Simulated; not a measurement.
**Formation energy of LuP₅**

The computed numbers are results of r²SCAN, scalar-relativistic (no spin polarisation) in a plane-wave PAW code at 500 eV, 6×4×6 k-mesh, Gaussian smearing of 0.05 eV; PAW files: the program's generated set soft_2.

The chain of runs began from a structure of the Materials Project database, expanded in volume; all values here are this work's own. Such entries can be computed or ordered models and not known phases.

It takes space group P2_1/m (No. 11, monoclinic). The conventional cell has a = 4.910 Å, b = 9.293 Å, c = 5.292 Å, α = 90.00°, β = 102.49°, γ = 90.00°. Lu (site symmetry m) is surrounded by 8 P at 2.87 to 3.01 Å. P (site symmetry m) has 2 P at 2.20 Å as nearest neighbours. P (site symmetry 1) has 3 P at 2.16 to 2.20 Å as nearest neighbours. Around P (site symmetry 1) lie 2 P at 2.16 to 2.21 Å. (Shells end 15 % past the nearest neighbour.)

The elements were computed in their standard states with the same datasets, cutoff and functional. Absolute energies hang on the potentials; compare differences alone.

Energy of the relaxed cell (12 atoms, smearing extrapolated to zero): -37086.301 eV. Elements, in eV/atom: Lu -14743.697, P -759.165.

Q: What is the formation energy?

A: [-37086.301 − (2 × -14743.697 + 10 × -759.165)] / 12 = -0.60 eV/atom, or -58 kJ per mole of atoms.

The value is for 0 K, without zero-point energy. A negative value shows stability against the elements alone, not against other compounds or structures.

Scalar-relativistic only: spin–orbit splittings of the heavy atoms' levels are missing.

Run time: the r2SCAN single point behind this (12 atoms in its input) needed 49 s (wall time) on 4 threads of AMD EPYC 9R45 (Zen 5), with a peak memory of 2.9 GiB. The command was `dft run input.yaml --threads 4 --pin off --max-ram 8192MiB --backend cpu --events-out ev --progress --plain --runs-dir out`. The host was shared with other jobs. The program was a development build.
